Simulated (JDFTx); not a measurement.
# TlI (Pm-3m) in JDFTx: further runs

One crystal, TlI, is run at these levels: LDA; tasks: equation of state.

Program: JDFTx 1.7.0 (patched build). These are calculated values, not measurements. Logs are shortened: lines on timing, memory, paths and dates and some standing lists are left out, and cuts for length are marked. The log counts tension as positive stress, the text compression.

## 1. The structure

Symmetry: Pm-3m, No. 221, cubic system. The conventional cell has a = 4.198 Å, b = 4.198 Å, c = 4.198 Å, α = 90.00°, β = 90.00°, γ = 90.00°. Around Tl (site symmetry m-3m) lie 8 I at 3.64 Å. I (site symmetry m-3m) is surrounded by 8 Tl at 3.64 Å.

## 2. Equation of state, LDA, 34.77 Å³/atom (volume scaled by 0.94)

The input, TlI.in:

```
lattice Cubic 7.7711254371
coords-type Lattice
ion Tl     0.0000000000     0.0000000000     0.0000000000 1
ion I      0.5000000000     0.5000000000     0.5000000000 1

ion-species pseudo/Tl.upf
ion-species pseudo/I.upf
elec-cutoff 35 280
elec-ex-corr lda-PW
kpoint-folding 6 6 6
elec-smearing Fermi 0.0018374661
elec-n-bands 16
electronic-SCF nIterations 100 energyDiffThreshold 1e-09
electronic-minimize nIterations 30 energyDiffThreshold 1e-7
forces-output-coords Cartesian

dump-name run.$VAR
dump End Ecomponents EigStats BandEigs Kpoints Forces Stress ElecDensity Dtot KEdensity
```

Potentials or basis: PseudoDojo-SR-LDA-0.4.1-standard with smoothed tails.

Started as:

```console
jdftx -c 2 -i TlI.in -o TlI.out
```

The log of the run:

```text
*************** JDFTx 1.7.0 (patched build) ***************

Input parsed successfully to the following command list (including defaults):
[... the input with its defaults ...]

---------- Setting up symmetries ----------

Found 48 point-group symmetries of the bravais lattice
Found 48 space-group symmetries with basis
Applied RMS atom displacement 0 bohrs to make symmetries exact.

---------- Initializing the Grid ----------
R =
[      7.77113            0            0  ]
[            0      7.77113            0  ]
[            0            0      7.77113  ]
unit cell volume = 469.301
G =
[    0.80853          0          0  ]
[          0    0.80853          0  ]
[          0          0    0.80853  ]
Minimum fftbox size, Smin = [  60  60  60  ]
Chosen fftbox size, S = [  60  60  60  ]

---------- Initializing tighter grid for wavefunction operations ----------
R =
[      7.77113            0            0  ]
[            0      7.77113            0  ]
[            0            0      7.77113  ]
unit cell volume = 469.301
G =
[    0.80853          0          0  ]
[          0    0.80853          0  ]
[          0          0    0.80853  ]
Minimum fftbox size, Smin = [  44  44  44  ]
Chosen fftbox size, S = [  48  48  48  ]

---------- Exchange Correlation functional ----------
Initalized Slater LDA exchange.
Initalized Perdew-Wang LDA correlation.

---------- Setting up pseudopotentials ----------
Width of ionic core gaussian charges (only for fluid interactions / plotting) set to 0

Reading pseudopotential file 'pseudo/Tl.upf':
  'Tl' pseudopotential, 'SLA  PW   NOGX NOGC' functional
  Generated using ONCVPSP code by D. R. Hamann
  13 valence electrons, 3 orbitals, 6 projectors, 1001 radial grid points, with lMax = 2
    5D    l: 2   occupation: 10.0   eigenvalue: -0.574157
    6S    l: 0   occupation:  2.0   eigenvalue: -0.361232
    6P    l: 1   occupation:  1.0   eigenvalue: -0.094660
  Core radius for overlap checks: 2.47 bohrs.

Reading pseudopotential file 'pseudo/I.upf':
  'I' pseudopotential, 'SLA  PW   NOGX NOGC' functional
  Generated using ONCVPSP code by D. R. Hamann
  7 valence electrons, 2 orbitals, 6 projectors, 1001 radial grid points, with lMax = 2
    5S    l: 0   occupation:  2.0   eigenvalue: -0.648701
    5P    l: 1   occupation:  5.0   eigenvalue: -0.266021
  Core radius for overlap checks: 2.24 bohrs.

Initialized 2 species with 2 total atoms.

Folded 1 k-points by 6x6x6 to 216 k-points.

---------- Setting up k-points, bands, fillings ----------
Reduced to 20 k-points under symmetry.
Computing the number of bands and number of electrons
Calculating initial fillings.
nElectrons:  20.000000   nBands: 16   nStates: 20

----- Setting up reduced wavefunction bases (one per k-point) -----
average nbasis = 4641.079 , ideal nbasis = 4641.387

---------- Setting up ewald sum ----------
Optimum gaussian width for ewald sums = 2.761991 bohr.
Real space sum over 1331 unit cells with max indices [  5  5  5  ]
Reciprocal space sum over 2197 terms with max indices [  6  6  6  ]

---------- Allocating electronic variables ----------
Initializing wave functions:  linear combination of atomic orbitals
Note: number of bands (16) exceeds available atomic orbitals (13)
Tl pseudo-atom occupations:   s ( 2 )  p ( 1 )  d ( 10 )
I pseudo-atom occupations:   s ( 2 )  p ( 5 )
	FillingsUpdate:  mu: +0.249296130  nElectrons: 20.000000
LCAOMinimize: Iter:   0  F: -62.6014522219052978  |grad|_K:  1.953e-03  alpha:  1.000e+00
	FillingsUpdate:  mu: +0.244727511  nElectrons: 20.000000
LCAOMinimize: Iter:   1  F: -62.6070845128696973  |grad|_K:  1.523e-04  alpha:  4.994e-01  linmin: -3.062e-01  cgtest:  9.040e-01
LCAOMinimize: Encountered beta<0, resetting CG.
[... 4 lines of inner loops ...]
LCAOMinimize: Encountered beta<0, resetting CG.
	FillingsUpdate:  mu: +0.244380439  nElectrons: 20.000000
LCAOMinimize: Iter:   4  F: -62.6071156663543746  |grad|_K:  1.869e-07  alpha:  5.497e-01  linmin:  1.213e-05  cgtest: -6.211e-05
LCAOMinimize: Converged (|Delta F|<1.000000e-06 for 2 iters).

-------- Electronic minimization -----------
Will mix electronic density at each iteration.
	FillingsUpdate:  mu: +0.244380439  nElectrons: 20.000000
	FillingsUpdate:  mu: +0.238316881  nElectrons: 20.000000
SCF: Cycle:  0   F: -62.624659815595798   dF: -1.754e-02   |Residual|: 2.442e-02   |deigs|: 1.115e-01
	FillingsUpdate:  mu: +0.236476341  nElectrons: 20.000000
SCF: Cycle:  1   F: -62.625637787175336   dF: -9.780e-04   |Residual|: 9.775e-03   |deigs|: 4.559e-03
	FillingsUpdate:  mu: +0.235310468  nElectrons: 20.000000
SCF: Cycle:  2   F: -62.625791250762404   dF: -1.535e-04   |Residual|: 1.953e-03   |deigs|: 1.654e-03
	FillingsUpdate:  mu: +0.235295343  nElectrons: 20.000000
SCF: Cycle:  3   F: -62.625792734010581   dF: -1.483e-06   |Residual|: 3.940e-04   |deigs|: 2.177e-04
	FillingsUpdate:  mu: +0.235252802  nElectrons: 20.000000
SCF: Cycle:  4   F: -62.625793070904997   dF: -3.369e-07   |Residual|: 1.255e-04   |deigs|: 1.021e-04
	FillingsUpdate:  mu: +0.235252194  nElectrons: 20.000000
SCF: Cycle:  5   F: -62.625793144367961   dF: -7.346e-08   |Residual|: 4.627e-05   |deigs|: 1.055e-04
	FillingsUpdate:  mu: +0.235249533  nElectrons: 20.000000
SCF: Cycle:  6   F: -62.625793166557855   dF: -2.219e-08   |Residual|: 2.743e-05   |deigs|: 1.619e-04
	FillingsUpdate:  mu: +0.235250720  nElectrons: 20.000000
SCF: Cycle:  7   F: -62.625793173270552   dF: -6.713e-09   |Residual|: 2.809e-06   |deigs|: 8.273e-05
	FillingsUpdate:  mu: +0.235250706  nElectrons: 20.000000
SCF: Cycle:  8   F: -62.625793174388306   dF: -1.118e-09   |Residual|: 2.325e-06   |deigs|: 4.172e-05
	FillingsUpdate:  mu: +0.235250805  nElectrons: 20.000000
SCF: Cycle:  9   F: -62.625793174963455   dF: -5.751e-10   |Residual|: 1.140e-06   |deigs|: 6.790e-05
	FillingsUpdate:  mu: +0.235250776  nElectrons: 20.000000
SCF: Cycle: 10   F: -62.625793175053161   dF: -8.971e-11   |Residual|: 2.148e-07   |deigs|: 3.872e-05
SCF: Converged (|Delta E|<1.000000e-09 for 2 iters).

Setting wave functions to eigenvectors of Hamiltonian

# Stress tensor in Cartesian coordinates [Eh/a0^3]:
[  3.10595e-05            0            0  ]
[            0  3.10595e-05            0  ]
[            0            0  3.10595e-05  ]

# Ionic positions in lattice coordinates:
ion Tl   0.000000000000000   0.000000000000000   0.000000000000000 1
ion I   0.500000000000000   0.500000000000000   0.500000000000000 1

# Forces in Cartesian coordinates:
force Tl   0.000000000000000  -0.000000000000000  -0.000000000000000 1
force I   0.000000000000000  -0.000000000000000  -0.000000000000000 1

# Energy components:
   Eewald =      -49.1874184286209584
       EH =       14.1056677212065722
     Eloc =      -41.7489977077622498
      Enl =       -8.4963034949349208
      Exc =      -22.9053341717684376
 Exc_core =       11.1033827893611825
       KE =       34.5032101270232801
-------------------------------------
     Etot =      -62.6257931654955229
       TS =        0.0000000095576360
-------------------------------------
        F =      -62.6257931750531611

IonicMinimize: Iter:   0  F: -62.625793175053161  |grad|_K:  7.878e-42
IonicMinimize: Converged (|grad|_K<1.000000e-04).

#--- Lowdin population analysis ---
# oxidation-state Tl +0.014
# oxidation-state I +0.017

Dumping 'run.eigStats' ...
	eMin: -0.236985 at state 0 ( [ +0.000000 +0.000000 +0.000000 ] spin 0 )
	HOMO: +0.211330 at state 10 ( [ +0.166667 +0.166667 +0.166667 ] spin 0 )
	mu  : +0.235251
	LUMO: +0.257087 at state 19 ( [ +0.500000 +0.500000 +0.500000 ] spin 0 )
	eMax: +0.690947 at state 19 ( [ +0.500000 +0.500000 +0.500000 ] spin 0 )
	HOMO-LUMO gap: +0.045757
	Optical gap  : +0.061872 at state 3 ( [ +0.000000 +0.000000 +0.500000 ] spin 0 )
Done!
[note: mu as printed may lie anywhere between the filled and the empty levels]
```

It took 17 s on 2 threads of AMD EPYC 9R45 (Zen 5), shared host; peak memory 0.13 GiB.

What came out:

- Free energy: -1704.1346 eV
- Pressure: -0.9 GPa
- Band gap on the k mesh: 1.25 eV, indirect (least direct gap 1.68 eV)

Caveat: spin-orbit coupling is left out, which as a rule narrows the gap of such compounds by several tenths of an eV.

## 3. Equation of state, LDA, 35.51 Å³/atom (volume scaled by 0.96)

Changes to TlI.in since step 2:

```diff
@@ -1,2 +1,2 @@
-lattice Cubic 7.7711254371
+lattice Cubic 7.8258534757
 coords-type Lattice
@@ -17,2 +17,2 @@
 dump-name run.$VAR
-dump End Ecomponents EigStats BandEigs Kpoints Forces Stress ElecDensity Dtot KEdensity
+dump End Ecomponents EigStats BandEigs Kpoints Forces Stress
```

Potentials or basis: PseudoDojo-SR-LDA-0.4.1-standard with smoothed tails.

Started as:

```console
jdftx -c 2 -i TlI.in -o TlI.out
```

Wall time 15 s (2 threads of AMD EPYC 9R45 (Zen 5), shared host); peak memory 0.13 GiB.

The run converged. Its results:

| Property | Result |
| --- | --- |
| Free energy | -1704.1241 eV |
| Pressure | -1.4 GPa |
| Band gap on the k mesh | 1.33 eV, indirect (least direct gap 1.73 eV) |

Caveat: spin-orbit coupling is left out, which as a rule narrows the gap of such compounds by several tenths of an eV.

## 4. Equation of state, LDA, 36.25 Å³/atom (volume scaled by 0.98)

Changes to TlI.in since step 3:

```diff
@@ -1,2 +1,2 @@
-lattice Cubic 7.8258534757
+lattice Cubic 7.8798265845
 coords-type Lattice
```

Started as:

```console
jdftx -c 2 -i TlI.in -o TlI.out
```

It took 17 s on 2 threads of AMD EPYC 9R45 (Zen 5), shared host; peak memory 0.13 GiB.

It converged, with:

```yaml
Free_energy: -1704.1094 eV
Pressure: -1.8 GPa
Band_gap_on_the_k_mesh: 1.40 eV, indirect (least direct gap 1.78 eV)
```

Caveat: spin-orbit coupling is left out, which as a rule narrows the gap of such compounds by several tenths of an eV.

## 5. Equation of state, LDA, 36.99 Å³/atom

Changes to TlI.in since step 4:

```diff
@@ -1,2 +1,2 @@
-lattice Cubic 7.8798265845
+lattice Cubic 7.9330702712
 coords-type Lattice
```

Started as:

```console
jdftx -c 2 -i TlI.in -o TlI.out
```

Wall time 16 s (2 threads of AMD EPYC 9R45 (Zen 5), shared host); peak memory 0.13 GiB.

The run converged. Its results:

```yaml
Free_energy: -1704.0913 eV
Pressure: -2.1 GPa
Band_gap_on_the_k_mesh: 1.47 eV, indirect (least direct gap 1.82 eV)
```

Caveat: spin-orbit coupling is left out, which as a rule narrows the gap of such compounds by several tenths of an eV.

## 6. Equation of state, LDA, 37.73 Å³/atom (volume scaled by 1.02)

Changes to TlI.in since step 5:

```diff
@@ -1,2 +1,2 @@
-lattice Cubic 7.9330702712
+lattice Cubic 7.9856086914
 coords-type Lattice
```

Potentials or basis: PseudoDojo-SR-LDA-0.4.1-standard with smoothed tails.

Started as:

```console
jdftx -c 2 -i TlI.in -o TlI.out
```

It took 18 s on 2 threads of AMD EPYC 9R45 (Zen 5), shared host; peak memory 0.14 GiB.

Results (log left out):

```yaml
Free_energy: -1704.0702 eV
Pressure: -2.4 GPa
Band_gap_on_the_k_mesh: 1.53 eV, indirect (least direct gap 1.86 eV)
Loewdin_charges: Tl +0.07; I -0.04 e
```

Caveat: spin-orbit coupling is left out, which as a rule narrows the gap of such compounds by several tenths of an eV.

## 7. Equation of state, LDA, 38.47 Å³/atom (volume scaled by 1.04)

Changes to TlI.in since step 6:

```diff
@@ -1,2 +1,2 @@
-lattice Cubic 7.9856086914
+lattice Cubic 8.0374647463
 coords-type Lattice
```

Started as:

```console
jdftx -c 2 -i TlI.in -o TlI.out
```

Run time: 18 s. Hardware: 2 threads of AMD EPYC 9R45 (Zen 5), shared host; peak memory 0.14 GiB.

Results (log left out):

```
Free energy            : -1704.0464 eV
Pressure               : -2.7 GPa
Band gap on the k mesh : 1.59 eV, indirect (least direct gap 1.89 eV)
Loewdin charges        : Tl +0.08; I -0.06 e
```

Caveat: spin-orbit coupling is left out, which as a rule narrows the gap of such compounds by several tenths of an eV.

## 8. Equation of state, LDA, 39.21 Å³/atom (volume scaled by 1.06)

Changes to TlI.in since step 7:

```diff
@@ -1,2 +1,2 @@
-lattice Cubic 8.0374647463
+lattice Cubic 8.0886601696
 coords-type Lattice
```

Started as:

```console
jdftx -c 2 -i TlI.in -o TlI.out
```

Run time: 18 s. Hardware: 2 threads of AMD EPYC 9R45 (Zen 5), shared host; peak memory 0.14 GiB.

Results (log left out):

| Item | Value |
| --- | --- |
| Free energy | -1704.0203 eV |
| Pressure | -2.9 GPa |
| Band gap on the k mesh | 1.65 eV, indirect (least direct gap 1.93 eV) |
| Loewdin charges | Tl +0.09; I -0.07 e |

Caveat: spin-orbit coupling is left out, which as a rule narrows the gap of such compounds by several tenths of an eV.

## 9. Equation of state, LDA

Potentials or basis: PseudoDojo-SR-LDA-0.4.1-standard with smoothed tails.

This step only gathers the single runs of the series.

What came out:

* Equilibrium volume: 33.57 Å³/atom (rough: see the caveat)
* Bulk modulus: 28 GPa (rough)

Energy against volume, from the lowest point:
```csv
volume (Å³/atom),energy (meV/atom)
34.772,0.00
35.511,5.29
36.251,12.60
36.991,21.66
37.731,32.24
38.471,44.15
39.211,57.20
```

Caveat: the minimum lies near or beyond the end of the volumes run. The run has no spin-orbit coupling, so splittings on I, Tl are missing.
